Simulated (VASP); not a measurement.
Set up this calculation in VASP 6.6.1, as the native input.

* Task: density of states
* Functional: HSE06
* Dispersion: D4
* Potentials or basis: VASP PAW PBE potentials, release 64 (P, Al)
* Cutoff: 520 eV
* k mesh: 4 × 4 × 4
* Occupations: tetrahedron
* Spin: no spin polarisation
* Grid for exact exchange (PRECFOCK): Fast
* Screening parameter: 0.2 1/A
* Further INCAR settings: ALGO = Normal; EDIFF = 1e-07; NBANDS = 11

The system is AlP.

```xyz
2
Lattice="0.0000 2.7255 2.7255 2.7255 0.0000 2.7255 2.7255 2.7255 0.0000" Properties=species:S:1:pos:R:3 pbc="T T T"
P     4.0882    4.0882    4.0882
Al    0.0000    0.0000    0.0000
```

The input as run:

POSCAR

```
AlP
1.0
    0.0000000000      2.7255000000      2.7255000000
    2.7255000000      0.0000000000      2.7255000000
    2.7255000000      2.7255000000      0.0000000000
P Al
1 1
Cartesian
    4.0882500000      4.0882500000      4.0882500000
    0.0000000000      0.0000000000      0.0000000000
```

INCAR.step1

```
SYSTEM = AlP
  ALGO = Normal
  EDIFF = 1E-5
  ENCUT = 520
  GGA = PE
  ISIF = 2
  ISMEAR = -5
  LASPH = .True.
  LCHARG = .False.
  LREAL = .False.
  LWAVE = .True.
  NBANDS = 11
  NELM = 80
  PREC = Accurate
  SIGMA = 0.05
```

INCAR.step2

```
SYSTEM = AlP
  ALGO = Normal
  EDIFF = 1E-7
  ENCUT = 520
  GGA = PE
  HFSCREEN = 0.2
  ISIF = 2
  ISMEAR = -5
  ISTART = 1
  IVDW = 13
  LASPH = .True.
  LCHARG = .False.
  LHFCALC = .True.
  LORBIT = 11
  LREAL = .False.
  LWAVE = .False.
  NBANDS = 11
  NEDOS = 1001
  NELM = 80
  PREC = Accurate
  PRECFOCK = Fast
  SIGMA = 0.05
```

KPOINTS

```
k-points
0
Gamma
  4 4 4
  0 0 0
```

Potentials or basis: VASP PAW PBE potentials, release 64 (P, Al).

Command:

```console
$ cat potpaw_PBE.64/P/POTCAR potpaw_PBE.64/Al/POTCAR > POTCAR
$ cp INCAR.step1 INCAR
$ mpirun -np 1 vasp_std > vasp.out
$ cp INCAR.step2 INCAR
$ mpirun -np 1 vasp_std > vasp.out
```

It gave:

The pressure is -1.0 GPa, the band gap on the k mesh is 2.29 eV, indirect (least direct gap 4.32 eV) and the valence electrons inside the program's atomic spheres are P 2.63; Al 0.85. The dispersion energy per atom is -0.306 eV.

Caveat: the k mesh is coarse (spacing up to 0.50 Å⁻¹), so the values aren't converged, least of all with exact exchange; the PAW data sets were made with another functional, which shifts forces and pressure a little.

Run time: 35 s on 1 thread of Intel(R) Xeon(R) Platinum 8488C (Sapphire Rapids) (shared host), peak memory 0.26 GiB.
